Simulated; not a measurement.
Runs of the program on NiBi. The structure is hexagonal, space group P6_3/mmc (No. 194). The conventional cell has a = 4.118 Å, b = 4.118 Å, c = 5.244 Å, α = 90.00°, β = 90.00°, γ = 120.00°. Bi (site symmetry -6m2) is surrounded by 6 Ni at 2.71 Å. Ni (site symmetry -3m) has 2 Ni at 2.62 Å and 6 Bi at 2.71 Å as nearest neighbours. The cell comes from a database or a generator and needn't be the stable form of this composition.

```csv
level,cutoff (eV),gap on the mesh (eV),pressure (GPa),moment (μB),relaxed volume (Å³/atom)
PBEsol,420,none,0.0,0.00,18.85
LDA,420,none,0.0,0.00,(a)
BLYP,420,none,0.0,0.00,(b)
r2SCAN,500,none,0.0,0.00,19.22
RPBE,420,none,0.0,0.00,20.50
revPBE,420,none,0.0,0.00,20.32
```

Alike in all rows: task relaxation of cell and atoms; potentials or basis built-in PAW; spin collinear, ferromagnetic start; cell relaxed; k mesh 8 × 8 × 5; smearing fermi-dirac 0.05 eV.

Problem. Estimate the missing entries.

Solution. (a) 18.28; (b) 21.33.

Caveats: the plane-wave basis is chosen anew once the cell has moved, so the energies of steps on either side of that aren't comparable; spin-orbit coupling is left out, which moves the levels of the heavy elements; the PAW data sets come from PBE, with cores solved anew for the run's functional, which leaves a small shift of forces and pressure; the starting moments weren't kept; the magnetic or orbital state may not be the lowest (some runs).

A k mesh can miss the band edges, and the runs leave out spin-orbit coupling on Bi.

A gap of «none» marks a metal or a gap under the smearing width.

Runs at the PBE level aren't shown here.

Wall times with 4 atoms in the input: LDA cell relaxation, 45 s; revPBE cell relaxation, 46 s; RPBE cell relaxation, 46 s; PBEsol cell relaxation, 48 s; BLYP cell relaxation, 49 s; r2SCAN cell relaxation, 1.7 min. They ran on 2 threads of Arm Neoverse V1. Launch command: `dft run input.yaml --threads 2 --pin off --max-ram 5632MiB --backend cpu --events-out ev --progress --plain --runs-dir out`. This isn't a like-for-like benchmark. The hosts were shared, and the program was a development build.
